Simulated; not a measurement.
## Sn2Ir: the effect of functional

Crystal: Sn2Ir.

```
Ir Sn
1.0
     0.00000    3.23115    3.23115
     3.23115    0.00000    3.23115
     3.23115    3.23115    0.00000
Ir Sn
1 2
Direct
  0.00000 0.00000 0.00000
  0.75000 0.75000 0.75000
  0.25000 0.25000 0.25000
```

The cell isn't the ideal one: volume scaled by 1.06.

Alike in all runs:

```yaml
Program: an electronic-structure code
Task: single point
Potentials_or_basis: built-in PAW
k_mesh: 7 × 7 × 7
Occupations: fermi-dirac, width 0.05 eV
Spin: no spin polarisation
```

| functional | cutoff | pressure (GPa) |
| --- | --- | --- |
| LDA | 420 eV (not typed: the program's choice for these potentials) | ? |
| PBEsol | 420 eV (not typed: the program's choice for these potentials) | -6.0 |
| r2SCAN | 500 eV (not typed: the program's choice for these potentials) | -5.5 |

**Question.** What does the run with functional LDA give?

**Answer.** Pressure -8.3 GPa.

Caveats: the PAW data sets come from PBE, with cores solved anew for the run's functional, which leaves a small shift of forces and pressure.

Runs at the PBE level aren't shown here.

Wall-clock times with 3 atoms in the input: PBEsol single point, 0.52 s; LDA single point, 0.6 s; r2SCAN single point, 1.3 s. They ran on 2 threads of AMD EPYC 9R45 (Zen 5). This isn't a like-for-like benchmark. The hosts were shared with other jobs. The program was a development build.
